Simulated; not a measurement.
Notes on a calculation: HfSi₂ (ZrSi2-type structure)

**What was measured.** A cell as deposited of orthorhombic HfSi2 (space group Cmcm), temperature not stated, from the Crystallography Open Database (1969), has axes, shortest first, 3.641, 3.672, 14.570 Å and 16.23 Å³/atom.

The computed numbers are results of r²SCAN, scalar-relativistic (no spin polarisation) in a plane-wave PAW code at 500 eV, 8×8×8 k-mesh, Gaussian smearing of 0.05 eV; PAW files: the program's generated set soft_2.

The start was a prototype's sites filled with these elements; the Crystallography Open Database holds the compound in this structure.

The start, 1 % over the database's volume:

```
Hf Si
1.0
     1.85020   -7.30160    0.00000
     1.85020    7.30160    0.00000
     0.00000    0.00000    3.64088
Hf Si
2 4
Direct
  0.60400 0.39600 0.25000
  0.39600 0.60400 0.75000
  0.93900 0.06100 0.25000
  0.06100 0.93900 0.75000
  0.25000 0.75000 0.25000
  0.75000 0.25000 0.75000
```

The first steps of the search for zero pressure:

| run | level | k-mesh | kind | V (Å³/atom) | P (GPa) | gap on the mesh (eV) |
| --- | --- | --- | --- | --- | --- | --- |
| 1 | PBE, 420 eV | 6×6×6 | cell and atoms relaxed | 16.41 | -0.1 | metal |

(1) At which volume does r²SCAN reach zero pressure?

Answer:

(1) 16.20 Å³/atom, about 1.2 % under the start.

The steps that followed:

| run | level | k-mesh | kind | V (Å³/atom) | P (GPa) | E − E(final) (meV/atom) | gap on the mesh (eV) |
| --- | --- | --- | --- | --- | --- | --- | --- |
| 2 | r²SCAN | 8×8×8 | shape and atoms relaxed, volume fixed | 16.41 | -1.6 | 1.0 | metal |
| 3 | r²SCAN | 8×8×8 | shape and atoms relaxed, volume fixed | 16.23 | -0.2 | 0.0 | metal |
| 4 | r²SCAN | 8×8×8 | shape and atoms relaxed, volume fixed | 16.20 | 0.0 | 0.0 | metal |

The final structure (symmetry read at 0.01 Å). The structure is orthorhombic, space group Cmcm (No. 63). The conventional cell has a = 3.645 Å, b = 14.623 Å, c = 3.647 Å, α = 90.00°, β = 90.00°, γ = 90.00°. Around Hf (site symmetry m2m) lie 10 Si at 2.69 to 2.95 Å. Around Si (site symmetry m2m) lie 2 Si at 2.39 Å and 4 Hf at 2.69 Å. Around Si (site symmetry m2m) lie 4 Si at 2.58 Å and 4 Hf at 2.79 Å. (Neighbours are counted to 15 % beyond the shortest distance.)

At the final geometry the gap, band path included, is zero (metallic). The equation of state gives B0 = 130 GPa. Against the elements' standard states, run alike and uncorrected, the formation energy is -0.56 eV/atom. The runs in the table took roughly 11 core-minutes.

**Comparison.** The computed cell (3.645, 3.647, 14.623 Å, 16.20 Å³/atom) differs from the database's by −0.2 % in volume, about −0.1 % in length. The axes miss by +0.1 %, −0.7 %, +0.4 %, so errors cancel in the volume. 

For elements this heavy, spin–orbit coupling would shift levels and gaps; it isn't included here.
